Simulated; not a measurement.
CaF$_{2}$ (Pnma), symmetry broken, then relaxed

All numbers below come from DFT r2SCAN, scalar-relativistic, plane waves, PAW. Cutoff 500 eV, Γ-centred 4×6×4 k-points, Gaussian smearing of 0.05 eV. No spin polarisation. Energies are free energies at this smearing, counted from the undisturbed cell; pressure is positive in compression.

Zero of the scan (relaxed at this level; this form isn't the usual structure):

```xyz
12
Lattice="5.9274 0.0000 0.0000 0.0000 3.5619 0.0000 0.0000 0.0000 6.9712" Properties=species:S:1:pos:R:3 pbc="T T T"
Ca    1.4764    0.8905    6.1962
Ca    4.4511    2.6715    0.7751
Ca    4.4401    0.8905    4.2607
Ca    1.4874    2.6715    2.7105
F     2.8380    0.8905    1.1477
F     3.0894    2.6715    5.8235
F     5.8017    0.8905    2.3379
F     0.1257    2.6715    4.6333
F     3.8095    2.6715    2.9707
F     2.1179    0.8905    4.0006
F     0.8458    2.6715    0.5149
F     5.0816    0.8905    6.4563
```

The atoms are displaced (Å, in the unstrained cell):

```tsv
atom	ux	uy	uz
Ca1	0.287	-0.372	0.068
Ca2	-0.002	0.072	0.068
Ca3	0.384	-0.208	-0.181
Ca4	-0.340	0.006	-0.076
F5	0.055	0.283	-0.120
F6	-0.190	0.272	-0.188
F7	-0.151	0.405	0.047
F8	0.069	-0.143	0.113
F9	-0.278	0.090	0.213
F10	0.134	-0.264	0.224
F11	0.069	0.237	-0.491
F12	-0.039	-0.376	0.321
```

Cell and atoms are then relaxed.

**Question.** Does the relaxation return to the undisturbed structure?

**Answer.** Yes (up to a choice of domain or origin): same space group and volume, and an energy 0.0 meV/atom from it. The disturbance itself cost 974.3 meV/atom. The final space group reads Pnma (tolerance 0.05 Å) and the volume changes by 0.05 %.

Final structure:

```
Ca F
1.0
     5.92792    0.00030    0.00003
     0.00018    3.56353   -0.00144
     0.00004   -0.00282    6.97133
Ca F
4 8
Direct
  0.24917 0.24969 0.88902
  0.75081 0.75046 0.11100
  0.74919 0.25038 0.61100
  0.25082 0.74946 0.38901
  0.47892 0.25034 0.16454
  0.52108 0.74976 0.83544
  0.97890 0.24982 0.33544
  0.02111 0.75015 0.66455
  0.64266 0.75008 0.42605
  0.35734 0.24977 0.57395
  0.14265 0.74995 0.07397
  0.85736 0.25014 0.92604
```

The relaxation, step by step (energy from the first step; small jumps at an unchanged geometry come where the plane waves are selected anew for the new cell):

```csv
step,ΔE (meV/atom),largest force component (eV/Å),pressure (GPa)
1,0.0,17.400,28.62
2,-616.9,7.560,11.17
3,-856.4,3.159,3.83
4,-944.4,1.556,3.04
5,-974.1,0.026,-0.44
6,-974.3,0.002,-0.01
7,-974.3,0.002,-0.02
```

Cost: 3 runs of about 6.6 core-minutes in all, on Intel Xeon 6975P-C (Granite Rapids) (shared hosts).